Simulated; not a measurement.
# Yb₄Cl₆O, one structure, two calculations

Cell: a Materials Project structure (computed, not necessarily an observed phase).

```cif
data_structure
_symmetry_space_group_name_H-M 'P 1'
_symmetry_Int_Tables_number 1
_cell_length_a 8.9851
_cell_length_b 8.9851
_cell_length_c 6.7815
_cell_angle_alpha 90.000
_cell_angle_beta 90.000
_cell_angle_gamma 120.000
_cell_volume 474.13
loop_
_atom_site_label
_atom_site_type_symbol
_atom_site_fract_x
_atom_site_fract_y
_atom_site_fract_z
_atom_site_occupancy
Yb1 Yb 0.66667 0.33333 0.92998 1
Yb2 Yb 0.60231 0.80116 0.00189 1
Yb3 Yb 0.39769 0.19884 0.50189 1
Yb4 Yb 0.80116 0.60231 0.50189 1
Yb5 Yb 0.80116 0.19884 0.50189 1
Yb6 Yb 0.19884 0.80116 0.00189 1
Yb7 Yb 0.19884 0.39769 0.00189 1
Yb8 Yb 0.33333 0.66667 0.42998 1
Cl9 Cl 0.53539 0.07078 0.21221 1
Cl10 Cl 0.13852 0.86148 0.38752 1
Cl11 Cl 0.46461 0.92922 0.71221 1
Cl12 Cl 0.53539 0.46461 0.21221 1
Cl13 Cl 0.13852 0.27705 0.38752 1
Cl14 Cl 0.46461 0.53539 0.71221 1
Cl15 Cl 0.07078 0.53539 0.71221 1
Cl16 Cl 0.92922 0.46461 0.21221 1
Cl17 Cl 0.72295 0.86148 0.38752 1
Cl18 Cl 0.86148 0.72295 0.88752 1
Cl19 Cl 0.86148 0.13852 0.88752 1
Cl20 Cl 0.27705 0.13852 0.88752 1
O21 O 0.66667 0.33333 0.60666 1
O22 O 0.33333 0.66667 0.10666 1
```

Atoms are numbered from 1 in the order listed; like atoms form one site, named after its first atom.

First run. Level of theory: DFT, PBE, plane waves and PAW, scalar-relativistic, 420 eV cutoff, Γ-centred 3×3×3 k-points, Fermi–Dirac smearing 0.02 eV.

```
site  atom  V_zz (10²¹ V/m²)     η
 Yb1     1             -31.3  0.00
 Yb2     2             -24.1  0.23
 Cl9     9              2.66  0.15
Cl10    10             -2.08  0.12
   O    21              0.38  0.00
```

Second run. The same atoms and settings, except that the functional is r2SCAN and the cutoff is 500 eV.

**Question.** What does the second run give?

**Answer.** 

| site | atom | V_zz | η | change of V_zz |
| --- | --- | --- | --- | --- |
| Yb1 | 1 | -32.3 | 0.00 | -0.98 |
| Yb2 | 2 | -24.9 | 0.23 | -0.85 |
| Cl9 | 9 | 2.55 | 0.14 | -0.11 |
| Cl10 | 10 | -1.75 | 0.30 | +0.33 |
| O | 21 | 0.43 | 0.00 | +0.05 |

The largest change of V_zz is on Yb1, from -31.3 to -32.3. In per cent, |V_zz| changes by +3 to +4 on Yb, -16 to -4 on Cl (all sites that start above 0.5). Where |V_zz| stays above 0.1, η moves most on Cl10, from 0.12 to 0.30.

Without spin–orbit coupling the gradients at and beside Yb can be off by some per cent, at some sites by more.
For the first run: The largest force is 0.5 eV/Å, so the atoms aren't at the calculated equilibrium and relaxing them would move these values. With a gap of 0.7 eV on this mesh, small gradients can still move by 0.1 × 10²¹ V/m² or more as the k-mesh gets denser.
For the second run: The largest force is 0.4 eV/Å, so the atoms aren't at the calculated equilibrium and relaxing them would move these values.

Of two timed runs behind this (inputs of 22 atoms), the shorter needed 94 s of wall time and the longer 2.2 min, on one thread of AMD EPYC 7R13 (Zen 3). Launch command: `dft run input.yaml --threads 1 --pin off --max-ram 2560MiB --backend cpu --events-out ev --progress --plain --runs-dir out`. The hosts were shared, so the times are rough. The program was a development build.
